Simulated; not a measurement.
# GaN: a point defect seen from the nuclei (C on an N site), part 2 of 3

Wanted: the field gradients around C on an N site in GaN, cell charge -1, before and after the neighbours move. The cell is a supercell built from a structure deposited in the COD (the entry's cell lengths or inner coordinates differ somewhat from later room-temperature determinations). Planned: a single point, then a relaxation, then a check of xc_grid with xc.

DFT, PBE, plane-wave PAW, default files, scalar-relativistic, as far as a step names no other. The steps go on from the part before.

### Step 3. Ions relaxed

The COD entry's cell or inner coordinates are ideal or old and differ from later refinements, so a difference from it is no clean test against experiment.

input.yaml: that of step 2 with these lines changed.

```diff
@@ -69,5 +69,4 @@
     contact_densities: true
-  write_density: true
-  write_potential: true
-  elf: true
-  volumetric_format: npy
+relax:
+  f_tol: 0.03
+  max_steps: 40
```

On the command line:

```
dft run input.yaml --threads 4 --pin off --max-ram 8192MiB --backend cpu --events-out ev --progress --plain --runs-dir out
```

Log:

```text
Warning: output.stress: scf.convergence.dr2_threshold = 1e-7 eV (the SCF's general default) is looser than the 4.8e-9 eV advised for a printed stress (1e-10 eV for each atom of the cell: 48). What an SCF threshold leaves in a stress goes as its square root, and in the free energy as the threshold itself, and one threshold admits the most on a small cell: of the crystals measured, under no hybrid functional and no lock of the moments, on runs that ended without the residual-converged pass, on stresses that held no estimate of that error, the worst erred by over 100 MPa in a component at 1e-7 eV an atom and by under 5 at 1e-10. Every solve of this run answers to scf.convergence.dr2_threshold, and the tensor of one is reported: a single SCF on the reported geometry and on this run's grids (its basis.xc_grid and basis.ecutrho_ratio typed), with scf.convergence.dr2_threshold at 4.8e-9 eV or tighter, prints it and tightens no other solve. Else set scf.convergence.dr2_threshold to 4.8e-9 eV or tighter. The threshold is an SCF's pass mark: one that does not reach it within its budget of iterations ends unconverged, or closes short of it on a stop that the run arms, and scf.convergence.dr2_threshold's page says what that costs each kind of run
Warning: RAYON_NUM_THREADS=4 ignored (pool sized by the plan → 4); use --threads N
Engine: dft, x86_64-unknown-linux-gnu
Pseudopotentials: kind: paw
Pseudopotential: Ga, paw, valence charge 13, recommended cutoff 420 eV (normal), Ga.paw
Pseudopotential: C, paw, valence charge 4, recommended cutoff 420 eV (normal), C.paw
Pseudopotential: N, paw, valence charge 5, recommended cutoff 420 eV (normal), N.paw
Functional definition: PBE
  parameter kappa = 0.804
  parameter beta = 0.06672455060314922
  exchange = pbe_x(kappa = kappa, mu = beta*pi^2/3)
  correlation = pbe_c(beta = beta)
Crystal: 48 atoms, lattice volume = 542.901 Å³
Basis set: ecut = 420 eV, 10583 PW (Γ), exchange–correlation on 90×128×144 points (8 copies of the dense FFT grid, shifted against one another)
Bands: 264, of which v1, the nominal top of the filled ones, is band 216 counted from 1 (215 counted from 0)
Symmetry: 1 space group operations
Space group: P1 (ITA 1), of the structure as read, at distance tolerance 8.2e-5 Å
k-points: 14 of 24 (time reversal used)
Non-local potential: Ga, projectors of the file, l = 0: 2, l = 1: 2, l = 2: 3, l = 3: 1
Non-local potential: C, projectors of the file, l = 0: 2, l = 1: 2, l = 2: 1
Non-local potential: N, projectors of the file, l = 0: 2, l = 1: 2, l = 2: 1
PAW form: soft (Blöchl's): semilocal exchange-correlation on the pseudo side does not see the compensation charge
PAW one-centre angular grid: Ga, 590 points (default); XC on 64 Gauss nodes
PAW one-centre angular grid: C, 110 points (default); XC on 64 Gauss nodes
PAW one-centre angular grid: N, 110 points (default); XC on 64 Gauss nodes
Initial density: superposition of atomic densities (neutral atoms scaled as one to the charged cell's electrons: chi_scale 0, normalization atom), corrected by the library's trained network
Initial wavefunctions: pseudopotential atomic-orbital guess
Functional: x = pbe(κ = 0.804, μ = 0.2195149727645171), c = pbe(β = 0.06672455060314922)
SCF iter   1: F=—  HF=-99882.819762 eV  |F-HF|=—  |Δ(HF+E_count)|=         —  Δρ=1.08e-2  dr2=3.75e-1  ethr=1.77e-3  ⟨swp⟩=6.0  Hψ=13534  notcnv=0  defer=2
preconditioner: auto → Resta (q_TF=auto, 2.626 Å⁻¹)  ε∞=5.1  [insulator: Δε(μ)=1.209 eV  Ē_g=16.437 eV  σ=0.010 eV  W_gap=1.00  n_scr=166 (ndim 8)  ℏωp=33.1 eV  f_vac=0.008  D(μ)=0.00/eV (n_scr^D=0)  ε∞_Penn≈5.1]
SCF iter   2: F=—  HF=-99882.685935 eV  |F-HF|=—  |Δ(HF+E_count)|=   1.34e-1  Δρ=3.52e-3  dr2=5.27e-2  ethr=8.67e-5  ⟨swp⟩=2.0  Hψ=7047  notcnv=0  defer=583
SCF iter   3: F=—  HF=-99882.660200 eV  |F-HF|=—  |Δ(HF+E_count)|=   2.57e-2  Δρ=1.60e-3  dr2=1.44e-2  ethr=1.22e-5  ⟨swp⟩=2.0  Hψ=6152  notcnv=0  defer=583
SCF iter   4: F=—  HF=-99882.657565 eV  |F-HF|=—  |Δ(HF+E_count)|=   2.64e-3  Δρ=5.58e-4  dr2=1.23e-3  ethr=3.33e-6  ⟨swp⟩=2.1  Hψ=6150  notcnv=0  defer=583
SCF iter   5: F=—  HF=-99882.658699 eV  |F-HF|=—  |Δ(HF+E_count)|=   1.13e-3  Δρ=2.31e-4  dr2=2.53e-4  ethr=2.84e-7  ⟨swp⟩=2.0  Hψ=6179  notcnv=0  defer=583
SCF iter   6: F=-99882.658676 eV  HF=-99882.658668 eV  |F-HF|=8.12e-6  |Δ(HF+E_count)|=   3.05e-5  Δρ=4.69e-5  dr2=1.46e-5  ethr=5.21e-9  ⟨swp⟩=3.0  Hψ=13592  notcnv=0
SCF 1 converged in 6 iterations: F = -99882.658676 eV  dr2 = 1.46e-5
relax step   1: F+E_penalty+E_count = -99882.65867633 eV  Δ(F+E_penalty+E_count) = +0.000e0 eV  max|allowed force component| = 1.004e0 eV/Å  Δτ_max = 0.0000 Å  (6 SCF iters, dr2 threshold 2.25e-5 eV, accepted)
Initial density: handed on by an earlier stage of this run
Initial wavefunctions: those handed on with the density
iter 1 solved again at ethr=6.11e-6 eV; its pass at ethr=3.10e-3 eV (dr2=2.64e-2 eV) is discarded
SCF iter   1: F=—  HF=-99882.832891 eV  |F-HF|=—  |Δ(HF+E_count)|=         —  Δρ=3.17e-3  dr2=2.69e-2  ethr=6.11e-6  ⟨swp⟩=2.0  Hψ=9864  notcnv=0  defer=577
preconditioner: auto → Resta (q_TF=auto, 2.626 Å⁻¹)  ε∞=5.0  [insulator: Δε(μ)=1.316 eV  Ē_g=16.656 eV  σ=0.010 eV  W_gap=1.00  n_scr=166 (ndim 8)  ℏωp=33.1 eV  f_vac=0.007  D(μ)=0.00/eV (n_scr^D=0)  ε∞_Penn≈5.0]
SCF iter   2: F=—  HF=-99882.827797 eV  |F-HF|=—  |Δ(HF+E_count)|=   5.09e-3  Δρ=1.61e-3  dr2=7.88e-3  ethr=6.11e-6  ⟨swp⟩=2.0  Hψ=4236  notcnv=0  defer=577
SCF iter   3: F=—  HF=-99882.826279 eV  |F-HF|=—  |Δ(HF+E_count)|=   1.52e-3  Δρ=3.36e-4  dr2=6.69e-4  ethr=1.82e-6  ⟨swp⟩=2.3  Hψ=5934  notcnv=0  defer=577
SCF iter   4: F=—  HF=-99882.826123 eV  |F-HF|=—  |Δ(HF+E_count)|=   1.56e-4  Δρ=1.18e-4  dr2=9.92e-5  ethr=1.55e-7  ⟨swp⟩=2.0  Hψ=6072  notcnv=0  defer=577
SCF iter   5: F=-99882.826090 eV  HF=-99882.826106 eV  |F-HF|=1.65e-5  |Δ(HF+E_count)|=   1.68e-5  Δρ=4.79e-5  dr2=1.67e-5  ethr=1.46e-8  ⟨swp⟩=4.0  Hψ=11010  notcnv=0
SCF 2 converged in 5 iterations: F = -99882.826090 eV  dr2 = 1.67e-5
relax step   2: F+E_penalty+E_count = -99882.82608962 eV  Δ(F+E_penalty+E_count) = -1.674e-1 eV  max|allowed force component| = 3.810e-1 eV/Å  Δτ_max = 0.0339 Å  (5 SCF iters, dr2 threshold 6.30e-5 eV, accepted)
SCF iter   1: F=—  HF=-99882.856918 eV  |F-HF|=—  |Δ(HF+E_count)|=         —  Δρ=1.17e-3  dr2=8.02e-3  ethr=1.10e-5  ⟨swp⟩=3.6  Hψ=7610  notcnv=0  defer=571
preconditioner: auto → Resta (q_TF=auto, 2.626 Å⁻¹)  ε∞=5.0  [insulator: Δε(μ)=1.445 eV  Ē_g=16.661 eV  σ=0.010 eV  W_gap=1.00  n_scr=166 (ndim 8)  ℏωp=33.1 eV  f_vac=0.007  D(μ)=0.00/eV (n_scr^D=0)  ε∞_Penn≈5.0]
SCF iter   2: F=—  HF=-99882.855315 eV  |F-HF|=—  |Δ(HF+E_count)|=   1.60e-3  Δρ=5.96e-4  dr2=2.02e-3  ethr=1.86e-6  ⟨swp⟩=2.0  Hψ=4435  notcnv=0  defer=571
SCF iter   3: F=—  HF=-99882.854922 eV  |F-HF|=—  |Δ(HF+E_count)|=   3.94e-4  Δρ=1.82e-4  dr2=1.81e-4  ethr=4.69e-7  ⟨swp⟩=2.0  Hψ=4963  notcnv=0  defer=571
SCF iter   4: F=—  HF=-99882.854855 eV  |F-HF|=—  |Δ(HF+E_count)|=   6.69e-5  Δρ=5.87e-5  dr2=2.63e-5  ethr=4.19e-8  ⟨swp⟩=2.0  Hψ=5924  notcnv=0  defer=571
SCF iter   5: F=-99882.854848 eV  HF=-99882.854852 eV  |F-HF|=4.22e-6  |Δ(HF+E_count)|=   2.46e-6  Δρ=2.78e-5  dr2=4.93e-6  ethr=2.10e-9  ⟨swp⟩=4.0  Hψ=12138  notcnv=0
SCF 3 converged in 5 iterations: F = -99882.854848 eV  dr2 = 4.93e-6
relax step   3: F+E_penalty+E_count = -99882.85484794 eV  Δ(F+E_penalty+E_count) = -2.876e-2 eV  max|allowed force component| = 5.781e-2 eV/Å  Δτ_max = 0.0162 Å  (5 SCF iters, dr2 threshold 9.07e-6 eV, accepted)
SCF iter   1: F=—  HF=-99882.856677 eV  |F-HF|=—  |Δ(HF+E_count)|=         —  Δρ=3.66e-4  dr2=3.61e-4  ethr=1.44e-6  ⟨swp⟩=3.1  Hψ=7560  notcnv=0  defer=571
preconditioner: auto → Resta (q_TF=auto, 2.626 Å⁻¹)  ε∞=5.0  [insulator: Δε(μ)=1.476 eV  Ē_g=16.662 eV  σ=0.010 eV  W_gap=1.00  n_scr=166 (ndim 8)  ℏωp=33.1 eV  f_vac=0.007  D(μ)=0.00/eV (n_scr^D=0)  ε∞_Penn≈5.0]
SCF iter   2: F=—  HF=-99882.856604 eV  |F-HF|=—  |Δ(HF+E_count)|=   7.32e-5  Δρ=1.84e-4  dr2=9.93e-5  ethr=8.37e-8  ⟨swp⟩=2.0  Hψ=6958  notcnv=0  defer=571
SCF iter   3: F=—  HF=-99882.856556 eV  |F-HF|=—  |Δ(HF+E_count)|=   4.77e-5  Δρ=4.41e-5  dr2=9.33e-6  ethr=2.30e-8  ⟨swp⟩=2.0  Hψ=5955  notcnv=0  defer=571
SCF iter   4: F=—  HF=-99882.856555 eV  |F-HF|=—  |Δ(HF+E_count)|=   1.28e-6  Δρ=1.58e-5  dr2=1.27e-6  ethr=2.16e-9  ⟨swp⟩=2.0  Hψ=6130  notcnv=0  defer=571
SCF iter   5: F=—  HF=-99882.856555 eV  |F-HF|=—  |Δ(HF+E_count)|=   1.04e-8  Δρ=6.13e-6  dr2=1.97e-7  ethr=2.95e-10  ⟨swp⟩=2.0  Hψ=5960  notcnv=0  defer=571
SCF iter   6: F=-99882.856555 eV  HF=-99882.856555 eV  |F-HF|=1.32e-8  |Δ(HF+E_count)|=   7.21e-8  Δρ=1.64e-6  dr2=1.37e-8  ethr=2.31e-11  ⟨swp⟩=4.0  Hψ=12551  notcnv=0
SCF 4 converged in 6 iterations: F = -99882.856555 eV  dr2 = 1.37e-8
relax step   4: F+E_penalty+E_count = -99882.85655496 eV  Δ(F+E_penalty+E_count) = -1.707e-3 eV  max|allowed force component| = 7.456e-3 eV/Å  Δτ_max = 0.0031 Å  (6 SCF iters, accepted)
NSCF: frozen V_eff on 14 k-points
the band table was solved once a step of the walk had ended and its energy, with any forces and stress, was formed, with the checks that follow a solve (14517 applications of the Hamiltonian). They found nothing against the state; the energy, forces and stress were not computed again (output.eigenvalues in the input reference)
SCF converged after 6 iterations
Free energy (F): -99882.856555 eV
Harris-Foulkes:  -99882.856555 eV  (|F-HF|=1.32e-8)
Internal energy: -99882.856555 eV  (E = F + TS)
E sigma→0 (E₀):  -99882.856555 eV
Fermi energy:    11.185692 eV
--- Per-component energies (eV) ---
[... 15 lines left out ...]
--- Forces (eV/Å), atoms counted from 1 ---
  atom   1  Ga     0.00019030     0.00008539     0.00082903
  atom   2  Ga    -0.00033639    -0.00052846     0.00106598
  atom   3  Ga    -0.00122202     0.00149509     0.00071848
  atom   4  Ga     0.00046111     0.00146634     0.00171830
  atom   5  Ga     0.00052701    -0.00191796     0.00097875
  atom   6  Ga     0.00096274    -0.00034862     0.00272248
[... 42 lines left out ...]
  max |Σ_I F_I| component: 3.83e-4 eV/Å
--- Stress (GPa, compression-positive) ---
        7.115469      -0.009834      -0.000758
       -0.009834       7.035046       0.004171
       -0.000758       0.004171       7.953830
  P = ⅓ Tr σ = 7.3681 GPa (73.681 kbar)
--- PAW observables at the nuclei: V_zz in 10²¹ V/m², potentials from the cell's mean, atoms counted from 1 ---
  atom   1  Ga V_zz =    -8.724810   η = 0.0246   by run symmetry: allowed   C_q = -22.5733 MHz
            electrostatic potential = -4135.177489 V   contact ρ = 187404.077001 e/Å³
  atom   2  Ga V_zz =    +1.849838   η = 0.1026   by run symmetry: allowed   C_q = +4.7860 MHz
            electrostatic potential = -4134.724143 V   contact ρ = 187399.771188 e/Å³
  atom   3  Ga V_zz =    -0.910882   η = 0.2632   by run symmetry: allowed   C_q = -2.3567 MHz
            electrostatic potential = -4134.705659 V   contact ρ = 187399.840341 e/Å³
  atom   4  Ga V_zz =    -1.035152   η = 0.9823   by run symmetry: allowed   C_q = -2.6782 MHz
            electrostatic potential = -4134.684477 V   contact ρ = 187399.766238 e/Å³
  atom   5  Ga V_zz =    -0.981404   η = 0.3145   by run symmetry: allowed   C_q = -2.5391 MHz
            electrostatic potential = -4134.706763 V   contact ρ = 187399.844960 e/Å³
  atom   6  Ga V_zz =    -1.154122   η = 0.7462   by run symmetry: allowed   C_q = -2.9860 MHz
            electrostatic potential = -4134.689658 V   contact ρ = 187399.766850 e/Å³
  atom   7  Ga V_zz =    -1.010205   η = 0.7891   by run symmetry: allowed   C_q = -2.6137 MHz
            electrostatic potential = -4134.754602 V   contact ρ = 187399.855893 e/Å³
  atom   8  Ga V_zz =    +1.207628   η = 0.6431   by run symmetry: allowed   C_q = +3.1244 MHz
            electrostatic potential = -4134.750954 V   contact ρ = 187399.716514 e/Å³
  atom   9  Ga V_zz =    -0.988600   η = 0.3788   by run symmetry: allowed   C_q = -2.5578 MHz
            electrostatic potential = -4134.695946 V   contact ρ = 187399.856137 e/Å³
  atom  10  Ga V_zz =    -1.086509   η = 0.9704   by run symmetry: allowed   C_q = -2.8111 MHz
            electrostatic potential = -4134.671876 V   contact ρ = 187399.757645 e/Å³
  atom  11  Ga V_zz =    -1.058819   η = 0.2215   by run symmetry: allowed   C_q = -2.7394 MHz
            electrostatic potential = -4134.695871 V   contact ρ = 187399.864426 e/Å³
  atom  12  Ga V_zz =    -1.113498   η = 0.8328   by run symmetry: allowed   C_q = -2.8809 MHz
            electrostatic potential = -4134.679590 V   contact ρ = 187399.752859 e/Å³
  atom  13  Ga V_zz =    -8.867364   η = 0.2501   by run symmetry: allowed   C_q = -22.9421 MHz
            electrostatic potential = -4135.321023 V   contact ρ = 187404.161889 e/Å³
  atom  14  Ga V_zz =    -0.958651   η = 0.2597   by run symmetry: allowed   C_q = -2.4803 MHz
            electrostatic potential = -4134.702420 V   contact ρ = 187399.813730 e/Å³
  atom  15  Ga V_zz =    -8.992292   η = 0.1420   by run symmetry: allowed   C_q = -23.2653 MHz
            electrostatic potential = -4135.231249 V   contact ρ = 187404.275593 e/Å³
  atom  16  Ga V_zz =    -0.839681   η = 0.1040   by run symmetry: allowed   C_q = -2.1725 MHz
            electrostatic potential = -4134.679466 V   contact ρ = 187399.821026 e/Å³
  atom  17  Ga V_zz =    +1.895195   η = 0.0790   by run symmetry: allowed   C_q = +4.9033 MHz
            electrostatic potential = -4134.881382 V   contact ρ = 187399.972139 e/Å³
  atom  18  Ga V_zz =    -0.158723   η = 0.8997   by run symmetry: allowed   C_q = -0.4107 MHz
            electrostatic potential = -4134.618044 V   contact ρ = 187399.801391 e/Å³
  atom  19  Ga V_zz =    -8.883890   η = 0.2531   by run symmetry: allowed   C_q = -22.9848 MHz
            electrostatic potential = -4135.300056 V   contact ρ = 187404.179630 e/Å³
  atom  20  Ga V_zz =    -0.951874   η = 0.3258   by run symmetry: allowed   C_q = -2.4627 MHz
            electrostatic potential = -4134.695781 V   contact ρ = 187399.812427 e/Å³
  atom  21  Ga V_zz =    +1.699361   η = 0.8260   by run symmetry: allowed   C_q = +4.3967 MHz
            electrostatic potential = -4134.786103 V   contact ρ = 187399.872117 e/Å³
  atom  22  Ga V_zz =    -0.226757   η = 0.8637   by run symmetry: allowed   C_q = -0.5867 MHz
            electrostatic potential = -4134.625262 V   contact ρ = 187399.802400 e/Å³
  atom  23  Ga V_zz =    +1.714782   η = 0.1537   by run symmetry: allowed   C_q = +4.4366 MHz
            electrostatic potential = -4134.802834 V   contact ρ = 187399.906746 e/Å³
  atom  24  Ga V_zz =    +0.135659   η = 0.3836   by run symmetry: allowed   C_q = +0.3510 MHz
            electrostatic potential = -4134.610401 V   contact ρ = 187399.805546 e/Å³
  atom  25  C  V_zz =    -0.265644   η = 0.9135   by run symmetry: allowed
            electrostatic potential = -420.612731 V   contact ρ = 867.211526 e/Å³
  atom  26  N  V_zz =    -0.291505   η = 0.2627   by run symmetry: allowed   C_q = -0.1441 MHz
            electrostatic potential = -518.191405 V   contact ρ = 1413.908986 e/Å³
  atom  27  N  V_zz =    -0.777757   η = 0.5028   by run symmetry: allowed   C_q = -0.3844 MHz
            electrostatic potential = -518.401064 V   contact ρ = 1413.903215 e/Å³
  atom  28  N  V_zz =    -0.118967   η = 0.2732   by run symmetry: allowed   C_q = -0.0588 MHz
            electrostatic potential = -518.140855 V   contact ρ = 1413.884897 e/Å³
  atom  29  N  V_zz =    -0.809186   η = 0.5570   by run symmetry: allowed   C_q = -0.3999 MHz
            electrostatic potential = -518.397932 V   contact ρ = 1413.876501 e/Å³
  atom  30  N  V_zz =    -0.173161   η = 0.6255   by run symmetry: allowed   C_q = -0.0856 MHz
            electrostatic potential = -518.139195 V   contact ρ = 1413.882315 e/Å³
  atom  31  N  V_zz =    -1.348065   η = 0.2940   by run symmetry: allowed   C_q = -0.6663 MHz
            electrostatic potential = -518.518910 V   contact ρ = 1413.904439 e/Å³
  atom  32  N  V_zz =    -0.266413   η = 0.5280   by run symmetry: allowed   C_q = -0.1317 MHz
            electrostatic potential = -518.186203 V   contact ρ = 1413.869866 e/Å³
  atom  33  N  V_zz =    -0.688221   η = 0.4099   by run symmetry: allowed   C_q = -0.3401 MHz
            electrostatic potential = -518.371524 V   contact ρ = 1413.930428 e/Å³
  atom  34  N  V_zz =    -0.101767   η = 0.5009   by run symmetry: allowed   C_q = -0.0503 MHz
            electrostatic potential = -518.134580 V   contact ρ = 1413.893595 e/Å³
  atom  35  N  V_zz =    -0.752007   η = 0.4870   by run symmetry: allowed   C_q = -0.3717 MHz
            electrostatic potential = -518.364672 V   contact ρ = 1413.885176 e/Å³
  atom  36  N  V_zz =    -0.170385   η = 0.6151   by run symmetry: allowed   C_q = -0.0842 MHz
            electrostatic potential = -518.131965 V   contact ρ = 1413.888609 e/Å³
  atom  37  N  V_zz =    -0.697876   η = 0.2517   by run symmetry: allowed   C_q = -0.3449 MHz
            electrostatic potential = -518.332730 V   contact ρ = 1413.884240 e/Å³
  atom  38  N  V_zz =    -0.672377   η = 0.3402   by run symmetry: allowed   C_q = -0.3323 MHz
            electrostatic potential = -518.343814 V   contact ρ = 1413.936720 e/Å³
  atom  39  N  V_zz =    -0.704596   η = 0.2005   by run symmetry: allowed   C_q = -0.3482 MHz
            electrostatic potential = -518.297958 V   contact ρ = 1413.909989 e/Å³
  atom  40  N  V_zz =    -0.709511   η = 0.1544   by run symmetry: allowed   C_q = -0.3507 MHz
            electrostatic potential = -518.306181 V   contact ρ = 1413.945630 e/Å³
  atom  41  N  V_zz =    +0.117242   η = 0.5591   by run symmetry: allowed   C_q = +0.0579 MHz
            electrostatic potential = -518.174274 V   contact ρ = 1413.840648 e/Å³
  atom  42  N  V_zz =    +0.140591   η = 0.0970   by run symmetry: allowed   C_q = +0.0695 MHz
            electrostatic potential = -518.194064 V   contact ρ = 1413.919573 e/Å³
  atom  43  N  V_zz =    -0.710216   η = 0.3103   by run symmetry: allowed   C_q = -0.3510 MHz
            electrostatic potential = -518.326330 V   contact ρ = 1413.894822 e/Å³
  atom  44  N  V_zz =    -0.680099   η = 0.3495   by run symmetry: allowed   C_q = -0.3361 MHz
            electrostatic potential = -518.336250 V   contact ρ = 1413.943660 e/Å³
  atom  45  N  V_zz =    -0.152624   η = 0.2730   by run symmetry: allowed   C_q = -0.0754 MHz
            electrostatic potential = -518.163112 V   contact ρ = 1413.873675 e/Å³
  atom  46  N  V_zz =    -0.130186   η = 0.9412   by run symmetry: allowed   C_q = -0.0643 MHz
            electrostatic potential = -518.174030 V   contact ρ = 1413.925850 e/Å³
  atom  47  N  V_zz =    -0.137046   η = 0.6489   by run symmetry: allowed   C_q = -0.0677 MHz
            electrostatic potential = -518.157300 V   contact ρ = 1413.864361 e/Å³
  atom  48  N  V_zz =    +0.155217   η = 0.1491   by run symmetry: allowed   C_q = +0.0767 MHz
            electrostatic potential = -518.171316 V   contact ρ = 1413.922038 e/Å³
--- Band table (eV; the first three rows and the last of 14) ---
[... 4 lines left out ...]
--- Relaxed structure (4 steps of the walk, 4 accepted, 0 SCFs on fresh bases) ---
  F+E_penalty+E_count = -99882.85655496 eV   max|allowed force component| = 7.456e-3 eV/Å
  atoms:
[... 48 lines left out ...]
--- Löwdin populations: 48 sites ---
  site symbol       q [e]
[... 48 lines left out ...]
  spilling = 0.002079 (of n_electrons = 432.000000)
```

It took 82 s on 4 threads of AMD EPYC 9R45 (Zen 5), shared host; peak memory 4.3 GiB.

Relaxation path:

```
step  energy change (eV)  largest force component (eV/Å)
   1              0.0000                           1.004
   2             -0.1674                           0.381
   3             -0.1962                           0.058
   4             -0.1979                           0.007
```

Atom 2 and its like (Ga) moved farthest, 0.035 Å; the mean move was 0.016 Å.

At the end: gap on the mesh 1.48 eV, largest force 0.008 eV/Å, pressure 7.4 GPa.

Against step 2 (V_zz in 10²¹ V/m²; 10 of 48 rows, with the four largest changes of size):

```
site  atoms  V_zz, PBE  V_zz, PBE relaxed  η, PBE  η, PBE relaxed
   C     25      -0.23              -0.27    0.80            0.91
 Ga1      1      -7.96              -8.72    0.01            0.02
Ga15     15      -7.48              -8.99    0.03            0.14
Ga19     19      -7.32              -8.88    0.16            0.25
Ga13     13      -7.30              -8.87    0.15            0.25
 N39     39      -0.73              -0.70    0.19            0.20
 N40     40      -0.76              -0.71    0.16            0.15
 N43     43      -0.77              -0.71    0.28            0.31
 N44     44      -0.76              -0.68    0.25            0.35
 Ga2      2       0.25               1.85    0.32            0.10
```

Site by site (atoms counted from 1): 11 of 48, those nearest the defect, the farthest of each element and the two largest gradients.

```
site  atoms  distance from the defect (Å)  V_zz (10²¹ V/m²)     η      C_Q (MHz)
   C     25                          0.00             -0.27  0.91              –
Ga13     13                          1.91             -8.87  0.25   -22.9 (⁷¹Ga)
Ga19     19                          1.92             -8.88  0.25   -23.0 (⁷¹Ga)
Ga15     15                          1.92             -8.99  0.14   -23.3 (⁷¹Ga)
 Ga1      1                          1.92             -8.72  0.02   -22.6 (⁷¹Ga)
 N31     31                          3.18             -1.35  0.29   -0.666 (¹⁴N)
 Ga2      2                          3.18              1.85  0.10    4.79 (⁷¹Ga)
 N27     27                          3.19             -0.78  0.50   -0.384 (¹⁴N)
 N37     37                          3.19             -0.70  0.25   -0.345 (¹⁴N)
 N36     36                          6.07             -0.17  0.62   -0.084 (¹⁴N)
Ga18     18                          6.64             -0.16  0.90  -0.411 (⁷¹Ga)
```

Direction of the V_zz axis (Cartesian unit vector):

```
site  atom      x      y      z
 Ga1     1   0.00   0.01   1.00
 Ga2     2   0.01  -0.05   1.00
 Ga3     3  -0.53   0.25   0.81
 Ga5     5   0.02  -0.67   0.74
 Ga6     6   0.03   0.99  -0.13
 Ga7     7   0.02   0.30   0.95
 Ga8     8  -0.01  -0.26   0.97
 Ga9     9   0.52   0.31   0.80
```

The sizes of the gradients above 0.15 moved by 21 % in the median, over a factor of two at the site that moves most (small gradients counted from 0.15; Ga2, 0.25 to 1.85), with a change of sign at Ga21, N46, Ga8 and others.

[end of part 2 of 3]
